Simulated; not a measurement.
**PbS with Sn replacing Pb: Sn-119 Mössbauer parameters**

Cell: a supercell of PbS (space group Cmcm) built from a Materials Project structure (computed, not necessarily an observed phase), with the ions relaxed around the defect (PBE).

```cif
data_SnPb11S12
_symmetry_space_group_name_H-M 'Amm2'
_symmetry_Int_Tables_number 38
_cell_length_a 8.5586
_cell_length_b 12.4797
_cell_length_c 11.9826
_cell_angle_alpha 90.000
_cell_angle_beta 90.000
_cell_angle_gamma 90.000
loop_
_atom_site_label
_atom_site_type_symbol
_atom_site_symmetry_multiplicity
_atom_site_Wyckoff_symbol
_atom_site_fract_x
_atom_site_fract_y
_atom_site_fract_z
Sn Sn 2 b 0.5000 0.5000 0.6994
Pb2 Pb 2 a 0.0000 0.5000 0.7040
Pb3 Pb 4 e 0.5000 0.6680 0.2043
Pb4 Pb 4 d 0.0000 0.6662 0.2005
Pb7 Pb 4 c 0.7446 0.5000 0.9612
Pb9 Pb 8 f 0.7513 0.6668 0.4642
S13 S 2 b 0.5000 0.5000 0.4841
S14 S 2 a 0.0000 0.5000 0.4777
S15 S 4 e 0.5000 0.6667 0.9790
S16 S 4 d 0.0000 0.6677 0.9751
S19 S 4 c 0.7512 0.5000 0.1888
S21 S 8 f 0.7462 0.6642 0.6900
```

One atom of each set is listed; the run and its k-mesh use a cell of 24 atoms with edges of 8.65, 11.98, 8.56 Å.

The numbers come from a DFT calculation (PBE, plane waves and PAW, scalar-relativistic, 420 eV cutoff, Γ-centred 3×3×2 k-points, Fermi–Dirac smearing 0.01 eV).

Isomer shifts (against SnO₂) follow from the electron density at the nucleus, δ = α(ρ − ρ₀), with α = 0.099 mm s⁻¹ a₀³ and ρ₀ = 183191.44 a₀⁻³ from a line fitted to 8 measured compounds at this level of theory (rms miss 0.12 mm/s). ΔE_Q = ½eQV_zz(1 + η²/3)^½ with Q = -0.132 b for the 23.9 keV state.

Q: Give the isomer shift and quadrupole splitting of each Sn site.

A: 

| site | atoms | first shell | ρ − ρ₀ (a₀⁻³) | δ (mm/s) | ΔE_Q (mm/s) | η |
| --- | --- | --- | --- | --- | --- | --- |
| Sn | 1 | 5 S at 2.58–2.94 Å | 34.7 | 3.43 | 1.37 | 0.04 |

The shift of Sn is typical of Sn(II), and the large splitting points to a stereochemically active lone pair.

The defect repeats with the cell of 24 atoms, so it feels its images: sites between two images don't show the values beside a lone defect, and zeros or small values of η there can come from the images' arrangement. The relaxation keeps the site symmetry mm2 of the start, so the impurity can move only along its axis; a start off the site could end lower. Without spin–orbit coupling (the program notes it for Sn) the gradients can shift by some per cent, and by up to a factor of two, as the program warns. Shifts outside the range of the fitted compounds (-0.5 to 3.2 mm/s for Sn) are extrapolations.

Run time: the run behind this (24 atoms in its input) took 7 min of wall time on one thread of Arm Neoverse V1. The command was `dft run input.yaml --threads 1 --pin off --max-ram 3072MiB --backend cpu --events-out ev --progress --plain --runs-dir out`. The host was shared with other jobs. The program was a development build.
